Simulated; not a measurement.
# GaP under changes of volume

One of the cells (20.236 Å³/atom); the others are scaled copies at fixed shape and fractional positions:

```
CELL_PARAMETERS angstrom
3.84172 0.00000 0.00000
-1.92086 3.32703 0.00000
0.00000 0.00000 6.33293
ATOMIC_POSITIONS crystal
Ga 0.33333 0.66667 0.00005
Ga 0.66667 0.33333 0.50005
P 0.33333 0.66667 0.37395
P 0.66667 0.33333 0.87395
```

Measurements of this composition are mostly on another form, of space group No. 216.

| Property | Result |
| --- | --- |
| Program | unnamed code |
| Functional | PBE |
| Potentials or basis | built-in PAW |
| Cutoff | 420 eV (not typed: the program's choice for these potentials) |
| k mesh | 8 × 8 × 4 |
| Occupations | fermi-dirac, width 0.05 eV |
| Spin | spin-orbit coupling, no magnetisation |

```csv
volume (Å³/atom),energy over the lowest point (meV/atom),pressure (GPa),gap on the mesh (eV),largest force (eV/Å)
19.022,?,?,?,?
19.427,26.35,6.4,1.44,0.018
19.831,12.86,4.3,1.39,0.010
20.236,4.29,2.5,1.34,0.003
20.641,0.16,0.8,1.29,0.004
21.046,0.00,-0.7,1.24,0.010
21.450,3.43,-2.0,1.20,0.016
```

Task: What does the run at 19.022 Å³/atom give?

Result: Energy over the lowest point 45.34 meV/atom; pressure 8.7 GPa; gap on the mesh 1.41 eV; largest force 0.027 eV/Å.

Worked out: A Birch-Murnaghan fit of order 3 (a polynomial in V^(-2/3)) to the other rows has its minimum at 20.86 Å³/atom with B0 = V·E''(V) = 77 GPa and B' = 4.5 at fixed shape and positions, which overstates the stiffness. It gives 45.38 meV/atom at 19.022 Å³/atom, against the run's 45.34, and -dE/dV = 8.7 GPa, against 8.7. A straight line through the other rows of the gap, of slope -2.45 eV per unit of ln V, extrapolates to 1.49 eV, against the run's 1.41.

Energies are extrapolated to zero smearing.

A mesh can miss the band edges.

Run times: 7 timed runs behind this (PBE single point with spin-orbit coupling; inputs of 4 atoms) needed 3.8 to 6 s of wall time each (median 4.3 s), on 2 threads of AMD EPYC 9B45 (Zen 5). Launch command: `dft run input.yaml --threads 2 --pin off --max-ram 5120MiB --backend cpu --events-out ev --progress --plain --runs-dir out`. The hosts were shared, and the program was a development build.
